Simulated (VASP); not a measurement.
# Fe2O3 (Hematite) (R-3c) in VASP: a series of runs, part 2 of 2

VASP 6.6.1. Earlier steps stand in the parts before.

## (3) Single point, PBE, collinear spin, ferromagnetic start

File INCAR:

```
  PREC = Accurate
  ENCUT = 520
  EDIFF = 1E-6
  ISMEAR = 0
  SIGMA = 0.011
  LREAL = F
  LASPH = T
  NELM = 120
  ALGO = Normal
  ISIF = 2
  LWAVE = F
  LCHARG = F
  ISPIN = 2
  MAGMOM = 3 3 3 3 0 0 0 0 0 0
  LORBIT = 11
  LMAXMIX = 4
  GGA = PE
  NBANDS = 49
```

File KPOINTS:

```
Automatic mesh
0
Gamma
  7 7 7
```

File POSCAR:

```
Fe2O3
1.0
    2.5190000000      1.4543453281      4.5906666667
   -2.5190000000      1.4543453281      4.5906666667
    0.0000000000     -2.9086906562      4.5906666667
Fe O
4 6
Direct
    0.3553000000      0.3553000000      0.3553000000
    0.1447000000      0.1447000000      0.1447000000
    0.6447000000      0.6447000000      0.6447000000
    0.8553000000      0.8553000000      0.8553000000
    0.5559000000      0.2500000000      0.9441000000
    0.2500000000      0.9441000000      0.5559000000
    0.9441000000      0.5559000000      0.2500000000
    0.4441000000      0.7500000000      0.0559000000
    0.7500000000      0.0559000000      0.4441000000
    0.0559000000      0.4441000000      0.7500000000
```

Potentials or basis: VASP PAW PBE potentials, release 64 (Fe, O).

Run with:

```sh
> cat potpaw_PBE.64/Fe/POTCAR potpaw_PBE.64/O/POTCAR > POTCAR
> mpirun -np 1 vasp_std > vasp.out
```

OUTCAR:

```text
PREC = Accurate
   ENCUT = 520
   EDIFF = 1E-6
   ISMEAR = 0
   LREAL = F
   LASPH = T
   NELM = 120
   ISIF = 2
   ISPIN = 2
   LORBIT = 11
   GGA = PE

 ion  position               nearest neighbor table
   1  0.355  0.355  0.355-   9 1.95  10 1.95   8 1.95   7 2.12   5 2.12   6 2.12   2 2.90   3 2.97
                             3 2.97   3 2.97
   2  0.145  0.145  0.145-   8 1.95  10 1.95   9 1.95   7 2.12   5 2.12   6 2.12   1 2.90   4 2.97
                             4 2.97   4 2.97
   3  0.645  0.645  0.645-   6 1.95   7 1.95   5 1.95  10 2.12   9 2.12   8 2.12   4 2.90   1 2.97
                             1 2.97   1 2.97
   4  0.855  0.855  0.855-   5 1.95   7 1.95   6 1.95  10 2.12   9 2.12   8 2.12   3 2.90   2 2.97
                             2 2.97   2 2.97
   5  0.556  0.250  0.944-   4 1.95   3 1.95   1 2.12   2 2.12
   6  0.250  0.944  0.556-   3 1.95   4 1.95   1 2.12   2 2.12
   7  0.944  0.556  0.250-   3 1.95   4 1.95   1 2.12   2 2.12
   8  0.444  0.750  0.056-   2 1.95   1 1.95   3 2.12   4 2.12
   9  0.750  0.056  0.444-   1 1.95   2 1.95   3 2.12   4 2.12
  10  0.056  0.444  0.750-   1 1.95   2 1.95   3 2.12   4 2.12

  LATTYP: Found a trigonal (rhomboedric) cell.
 ALAT       =     5.4345838643
 COS(alpha) =     0.5703114900

  Lattice vectors:
[... 2598 lines left out ...]
    -2.519000000  1.454345328  4.590666667    -0.198491465  0.114599101  0.072611095
     0.000000000 -2.908690656  4.590666667     0.000000000 -0.229198201  0.072611095

 POSITION                                       TOTAL-FORCE (eV/Angst)
 -----------------------------------------------------------------------------------
      0.00000      0.00000      4.89319         0.000000      0.000000     -0.903201
      0.00000      0.00000      1.99281         0.000000      0.000000      0.903201
      0.00000      0.00000      8.87881         0.000000      0.000000      0.903201
      0.00000      0.00000     11.77919         0.000000     -0.000000     -0.903201
      0.77056     -1.57404      8.03367         0.062611      0.108445     -0.000000
     -1.74844      0.11969      8.03367         0.062611     -0.108445     -0.000000
      0.97788      1.45435      8.03367        -0.125221      0.000000     -0.000000
     -0.77056      1.57404      5.73833        -0.062611     -0.108445     -0.000000
      1.74844     -0.11969      5.73833        -0.062611      0.108445     -0.000000
     -0.97788     -1.45435      5.73833         0.125221      0.000000     -0.000000
 -----------------------------------------------------------------------------------
    total drift:                               -0.000000      0.000000     -0.000000

  FREE ENERGIE OF THE ION-ELECTRON SYSTEM (eV)
  ---------------------------------------------------
  free  energy   TOTEN  =       -73.5783290925 eV

  energy  without entropy=      -73.5774535930  energy(sigma->0) =      -73.57789134

 total charge

# of ion       s       p       d       tot
------------------------------------------
    1        0.361   0.512   6.010   6.883
    2        0.361   0.512   6.010   6.883
    3        0.361   0.512   6.010   6.883
    4        0.361   0.512   6.010   6.883
    5        1.572   3.403   0.000   4.975
    6        1.572   3.403   0.000   4.975
    7        1.572   3.403   0.000   4.975
    8        1.572   3.403   0.000   4.975
    9        1.572   3.403   0.000   4.975
   10        1.572   3.403   0.000   4.975
--------------------------------------------------
tot         10.879  22.464  24.040  57.383

 magnetization (x)

# of ion       s       p       d       tot
------------------------------------------
    1        0.025   0.035   3.047   3.107
    2        0.025   0.035   3.047   3.107
    3        0.025   0.035   3.047   3.107
    4        0.025   0.035   3.047   3.107
    5        0.020   0.126   0.000   0.146
    6        0.020   0.126   0.000   0.146
    7        0.020   0.126   0.000   0.146
    8        0.020   0.126   0.000   0.146
    9        0.020   0.126   0.000   0.146
   10        0.020   0.126   0.000   0.146
--------------------------------------------------
tot          0.220   0.898  12.189  13.307
```

OSZICAR:

```text
N       E                     dE             d eps       ncg     rms          rms(c)
DAV:   1     0.805503024886E+03    0.80550E+03   -0.30985E+04  8624   0.165E+03
DAV:   2     0.438565297127E+02   -0.76165E+03   -0.69314E+03  9000   0.427E+02
[... 11 lines left out ...]
DAV:  14    -0.735780643271E+02   -0.32739E-03   -0.18030E-03 11867   0.681E-01    0.213E-01
DAV:  15    -0.735783828698E+02   -0.31854E-03   -0.11373E-03 13051   0.248E-01    0.159E-01
DAV:  16    -0.735783587004E+02    0.24169E-04   -0.20127E-04 12740   0.145E-01    0.109E-01
DAV:  17    -0.735783311714E+02    0.27529E-04   -0.10874E-04 13615   0.109E-01    0.218E-02
DAV:  18    -0.735783289242E+02    0.22473E-05   -0.16951E-05 12347   0.445E-02    0.136E-02
DAV:  19    -0.735783290925E+02   -0.16835E-06   -0.16022E-06  5546   0.123E-02
   1 F= -.73578329E+02 E0= -.73577891E+02  d E =-.875499E-03  mag=    13.7005
```

stdout:

```text
POSCAR found type information on POSCAR FeO
 POSCAR found :  2 types and      10 ions
 scaLAPACK will be used
 LDA part: xc-table for (Slater+PW92), standard interpolation
 POSCAR, INCAR and KPOINTS ok, starting setup
 FFT: planning ... GRIDC
 FFT: planning ... GRID_SOFT
 FFT: planning ... GRID
 WAVECAR not read
 entering main loop
```

What came out:

```yaml
Free_energy: -73.5783 eV
Pressure: -4.5 GPa
Largest_force: 0.903 eV/Å
Band_gap_on_the_k_mesh: none (metal or under the smearing width)
Net_moment: 13.70 μB per cell
Site_moments: Fe +3.11; O +0.15 μB
Valence_electrons_inside_the_program's_atomic_spheres: Fe 6.88; O 4.97
```

Forces in eV/Å, atoms in the order of the input:
```
Fe   0.000  0.000 -0.903
Fe   0.000  0.000  0.903
Fe   0.000  0.000  0.903
Fe   0.000  0.000 -0.903
O    0.063  0.108  0.000
O    0.063 -0.108  0.000
O   -0.125  0.000  0.000
O   -0.063 -0.108  0.000
O   -0.063  0.108  0.000
O    0.125  0.000  0.000
```

Levels at points of the mesh, in eV from the Fermi level:
Spin up:
| k point | band 37 | band 38 | band 39 | band 40 | band 41 | band 42 | band 43 | band 44 | band 45 | band 46 |
| --- | --- | --- | --- | --- | --- | --- | --- | --- | --- | --- |
| (0.00, 0.00, 0.00) | -1.07 | -1.07 | -0.65 | -0.65 | 0.23 | 0.23 | 0.78 | 0.78 | 3.87 | 7.87 |
Spin down:
| k point | band 23 | band 24 | band 25 | band 26 | band 27 | band 28 | band 29 | band 30 | band 31 | band 32 |
| --- | --- | --- | --- | --- | --- | --- | --- | --- | --- | --- |
| (0.00, 0.00, 0.00) | -2.50 | -2.45 | -0.26 | -0.26 | -0.18 | 0.03 | 0.03 | 0.06 | 0.06 | 0.30 |

Caveat: semilocal functionals often make such compounds metallic where correlation or magnetic order opens a gap, which also shifts bond lengths; only a ferromagnetic start was run, and an antiferromagnetic order may lie lower in energy. With open d or f shells a metallic result of PBE can be an artefact of self-interaction; +U or a hybrid may open a gap.
